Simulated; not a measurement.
BaO: the effect of functional

BaO:

```
CELL_PARAMETERS angstrom
0.00000 2.73154 2.73154
2.73154 0.00000 2.73154
2.73154 2.73154 0.00000
ATOMIC_POSITIONS crystal
Ba 0.00000 0.00000 0.00000
O 0.50000 0.50000 0.50000
```

The cell isn't the ideal one: volume scaled by 0.98.

Alike in all runs:

- Program: an electronic-structure code
- Task: single point
- Potentials or basis: all-electron LAPW, scalar-relativistic
- Cutoff: 201 eV (chosen from the basis error)
- Basis error allowed: 0.001 eV/atom
- k mesh: 8 × 8 × 8
- Occupations: fermi-dirac, width 0.05 eV
- Spin: no spin polarisation

| functional | gap on the mesh (eV) | pressure (GPa) |
| --- | --- | --- |
| LDA | 1.75 | -1.3 |
| PBEsol | ? | ? |
| r2SCAN | 2.22 | 3.7 |

Question: What does the run with functional PBEsol give?

Answer: gap on the mesh 1.78 eV; pressure 1.2 GPa.

Caveats: spin-orbit coupling is left out, which moves the levels of the heavy elements.

A k mesh can miss the band edges.

Wall-clock times with 2 atoms in the input: PBEsol single point, 3.2 s; LDA single point, 3.7 s; r2SCAN single point, 5.5 s. They ran on one thread of Intel Xeon 6975P-C (Granite Rapids). The times give a sense of scale, and aren't a controlled comparison. The hosts were shared, and the program was a development build.
